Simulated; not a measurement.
**Fe: convergence with k mesh**

Fe:

```
CELL_PARAMETERS angstrom
2.43416 0.00000 0.00000
-1.21708 2.10804 0.00000
0.00000 0.00000 3.84193
ATOMIC_POSITIONS crystal
Fe 0.68561 0.32582 0.74472
Fe 0.32666 0.65349 0.25982
```

This isn't the form of Fe at room conditions, which is bcc.

The cell isn't the ideal one: atoms moved at random, drawn with an rms of 0.05 Å.

```yaml
Program: an electronic-structure code
Task: convergence study
Functional: PBEsol
Potentials_or_basis: built-in PAW
Cutoff: "420 eV (not typed: the program's choice for these potentials)"
k_mesh: 4 × 4 × 2
Occupations: methfessel-paxton, width 0.1 eV
Spin: collinear spin, ferromagnetic start
Starting_moments: "[3.0, 3.0] μB"
```

These are the settings of the first run; the series varies k mesh, with any setting tied to it.

Hardware: 2 threads of Intel(R) Xeon(R) Processor @ 2.50GHz (Skylake/Cascade Lake), on a shared host.

```tsv
k mesh	energy less the tightest run, at zero smearing (meV/atom)	pressure (GPa)	largest force (eV/Å)	absolute moment (μB)	SCF cycles	CPU time (s)	peak memory (GiB)
4 × 4 × 2	-63.15	-2.84	0.777	0.00	17	8.8	0.31
5 × 5 × 3	44.06	0.58	0.563	0.66	18	13	0.33
6 × 6 × 3	24.50	-0.03	0.729	0.00	18	19	0.35
7 × 7 × 4	22.22	0.28	0.686	0.54	16	27	0.39
9 × 9 × 5	-10.85	-0.91	0.825	0.00	16	49	0.46
11 × 11 × 6	3.77	-0.52	0.758	0.06	29	160	0.56
14 × 14 × 8	1.27	-0.60	0.762	0.00	17	190	0.83
17 × 17 × 10	1.95	-0.62	0.764	0.00	14	290	1.2
20 × 20 × 11	0.00	-0.67	0.774	0.00	15	460	1.7
```

Against the tightest run, the pressure stays within 0.1 GPa from 14 × 14 × 8 on; the absolute moment stays within 0.02 μB from 14 × 14 × 8 on. Not settled before the last step: the energy (to 1 meV/atom), the largest force (to 0.005 eV/Å). Meshes of other sizes hit other points, so gaps and Fermi surfaces needn't settle smoothly. The tightest run that finished is the yardstick and may itself not be fully converged.

Caveat, for the tightest run too: the starting moments collapsed, and a magnetic state may lie lower; the PAW data sets come from PBE, with cores solved anew for the run's functional, which leaves a small shift of forces and pressure; the starting moments weren't kept.
